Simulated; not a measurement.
## VO2: convergence with k mesh

VO2:

```xyz
3
Lattice="2.5121 -1.5336 0.0000 2.5121 1.5336 0.0000 -1.5529 0.0000 4.8032" Properties=species:S:1:pos:R:3 pbc="T T T"
V    -0.0420    0.0397    0.0297
O     0.0740    0.0283    3.8176
O     3.4253   -0.0148    0.9487
```

The cell comes from a database or a generator and needn't be the stable form of this composition.

The cell isn't the ideal one: atoms moved at random, drawn with an rms of 0.05 Å.

- Program: an electronic-structure code
- Task: convergence study
- Functional: PBE
- Potentials or basis: PseudoDojo standard (PBE files)
- Cutoff: 1143 eV
- Density cutoff: 4572 eV
- k mesh: 3 × 3 × 2
- Occupations: fermi-dirac, width 0.1 eV
- Spin: collinear spin, ferromagnetic start
- Starting moments: [2.0, 0.0, 0.0] μB

These are the settings of the first run; the series varies k mesh, with any setting tied to it.

Hardware: 2 threads of Intel(R) Xeon(R) Processor @ 2.50GHz (Skylake/Cascade Lake), on a shared host.

Problem. The values tried are 3 × 3 × 2, 4 × 4 × 2, 5 × 5 × 3, 6 × 6 × 3, 7 × 7 × 4, 9 × 9 × 5, 12 × 12 × 6, 14 × 14 × 8, 17 × 17 × 9, loosest first. From which on does the pressure stay within 0.1 GPa of the tightest run that finished?

Solution. From 4 × 4 × 2 on.

| k mesh | energy less the tightest run, at zero smearing (meV/atom) | pressure (GPa) | largest force (eV/Å) | absolute moment (μB) | SCF cycles | CPU time (s) | peak memory (GiB) |
| --- | --- | --- | --- | --- | --- | --- | --- |
| 3 × 3 × 2 | 3.43 | -6.81 | 1.181 | 1.24 | 13 | 11 | 0.36 |
| 4 × 4 × 2 | 5.40 | -6.45 | 1.173 | 1.21 | 14 | 19 | 0.39 |
| 5 × 5 × 3 | -0.39 | -6.52 | 1.140 | 1.22 | 13 | 36 | 0.45 |
| 6 × 6 × 3 | -0.03 | -6.47 | 1.144 | 1.22 | 14 | 48 | 0.49 |
| 7 × 7 × 4 | 0.17 | -6.47 | 1.140 | 1.22 | 14 | 78 | 0.62 |
| 9 × 9 × 5 | 0.06 | -6.48 | 1.140 | 1.22 | 14 | 160 | 0.92 |
| 12 × 12 × 6 | -0.01 | -6.48 | 1.140 | 1.22 | 14 | 370 | 1.6 |
| 14 × 14 × 8 | 0.00 | -6.48 | 1.140 | 1.22 | 14 | 630 | 2.6 |
| 17 × 17 × 9 | 0.00 | -6.48 | 1.140 | 1.22 | 14 | 1000 | 4 |

Against the tightest run, the energy stays within 1 meV/atom from 5 × 5 × 3 on; the largest force stays within 0.005 eV/Å from 5 × 5 × 3 on; the absolute moment stays within 0.02 μB from 3 × 3 × 2 on. Meshes of other sizes hit other points, so gaps and Fermi surfaces needn't settle smoothly. The tightest run that finished is the yardstick and may itself not be fully converged.

Caveat, for the tightest run too: semilocal functionals often make such compounds metallic where correlation or magnetic order opens a gap, which also shifts bond lengths.
